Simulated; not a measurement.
## Run times of several calculations on Al2O3 with arsenic replacing O

Al2O3 with arsenic replacing O, cell charge -1. Cell: 40 atoms, space group C2, a = 6.953 Å, b = 8.667 Å, c = 8.588 Å, α = 47.52°, β = 66.83°, γ = 65.64°.

All runs are DFT with the program on 1 thread of Arm Neoverse V1 (aarch64; 8 cores open to the job, memory cap 3.0 GiB, no GPU), a shared host.

Task: Rank the runs by wall time, shortest first.
A. relaxation of the ions, PBE, 420 eV, 3×3×3 k-points, smearing 0.01 eV
B. single point at relaxed positions, r2SCAN, 500 eV, 3×3×3 k-points, smearing 0.01 eV
C. single point, PBE, 420 eV, 3×3×3 k-points, smearing 0.01 eV

Result: C (1.8 min, 0.86 GiB), B (3.5 min, 1.6 GiB), A (6.7 min, 0.96 GiB).
